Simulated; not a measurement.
## Trial inputs on InCo3N

All trials start from this input:

```yaml
crystal:
  lattice:
    - [3.8271013967, 0.0, 0.0]
    - [0.0, 3.8271013967, 0.0]
    - [0.0, 0.0, 3.8271013967]
  atoms:
    - { symbol: In, position: [0.0, 0.0, 0.0] }
    - { symbol: Co, position: [0.5, 0.5, 0.0], spin: 3.0 }
    - { symbol: Co, position: [0.5, 0.0, 0.5], spin: 3.0 }
    - { symbol: Co, position: [0.0, 0.5, 0.5], spin: 3.0 }
    - { symbol: "N", position: [0.5, 0.5, 0.5] }
basis:
  ecutwfc: 420
kpoints:
  mp_grid: { grid: [4, 4, 4] }
hamiltonian:
  xc: pbe
scf:
  occupations: { method: gaussian, width: 0.1 }
  lower_state_search: "off"
output:
  forces: true
  stress: true
  eigenvalues: true
  populations: true
magnetization:
  spin_polarized: true
```

Command:

```bash
dft run input.yaml --threads 1 --pin off --max-ram 1331MiB --backend cpu --events-out ev --progress --plain --runs-dir out
```

The run converges in 12 SCF iterations on 10 irreducible k-points: pressure 3.09 GPa, no gap, cell moment 2.72 μB. Time: 9.9 s on 1 thread of Arm Neoverse N1, on a shared host, peak memory 0.38 GiB.

Settings here are deliberately varied, not converged. Each trial's input is given as a difference from the reference's; energies are extrapolated to zero smearing where there is one, and pressure is positive in compression.

Trial 1:

```diff
 basis:
-  ecutwfc: 420
+  ecutwfc: 470
```

The run converges in 12 SCF iterations on 10 irreducible k-points: energy 2.30 meV per atom below the reference, pressure 3.08 GPa, no gap, cell moment 2.72 μB. It took 12 s.

Trial 2:

```diff
 basis:
+  precision: f64
 kpoints:
-  mp_grid: { grid: [4, 4, 4] }
+  mp_grid: { grid: [2, 2, 2], shift: [0.5, 0.5, 0] }
 scf:
+  n_extra_bands: 1
+  convergence: { dr2_threshold: "1e-12 eV" }
```

The program refuses the input:

```text
Error: inconsistent input (scf.n_extra_bands): n_bands = 36 cannot host the net starting moment |Σ_I m_I| = 9.0000 μB: with N_el = 69 the majority spin channel must hold (N_el + |M|)/2 = 39.0000 electrons at no more than one per band — at least 39 bands (36 bands cap the reachable moment at 2·n_bands − N_el = 3.0000 μB) …
```

Next try, with these keys changed back:

```diff
 scf:
-  n_extra_bands: 1
```

The run converges in 26 SCF iterations on 2 irreducible k-points: energy 3.47 meV per atom below the reference, pressure 1.68 GPa, no gap, cell moment 2.00 μB. It took 4.8 s. It warns that the mesh lowers the symmetry.